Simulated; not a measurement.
TaSeS:

```
Ta Se S
1.0
     3.43333    0.00000    0.00000
    -1.71666    2.97335    0.00000
     0.00000    0.00000    6.39995
Ta Se S
1 1 1
Direct
  0.00000 0.00000 0.01060
  0.66667 0.33333 0.74391
  0.33333 0.66667 0.24549
```

The cell comes from a database or a generator and needn't be the stable form of this composition.

Program: an electronic-structure code. Alike in all runs: level PBEsol; cell as given; cutoff (eV) 266; basis error allowed 0.002 eV/atom; the mesh is coarse, so values aren't converged. Hardware: 2 threads of Arm Neoverse V1, with other jobs on the host.

Q: Order these runs on this cell by their wall time, lowest first.
A. task band structure; potentials or basis all-electron LAPW, relativistic spinors; spin SOC, no magnetisation; k mesh 7 × 7 × 3; smearing fermi-dirac 0.05 eV
B. task band structure; potentials or basis all-electron LAPW, scalar-relativistic; spin off; k mesh 7 × 7 × 3; smearing fermi-dirac 0.05 eV
C. task single point; potentials or basis all-electron LAPW, scalar-relativistic; spin off; k mesh 5 × 5 × 2; smearing fermi-dirac 0.03 eV

A: C (7.3 s), B (28 s), A (170 s).

Caveats: some runs use coarse meshes; the k mesh is thin for a metal, which can move the energy by tens of meV per atom.

Not every run made on this cell is shown here.
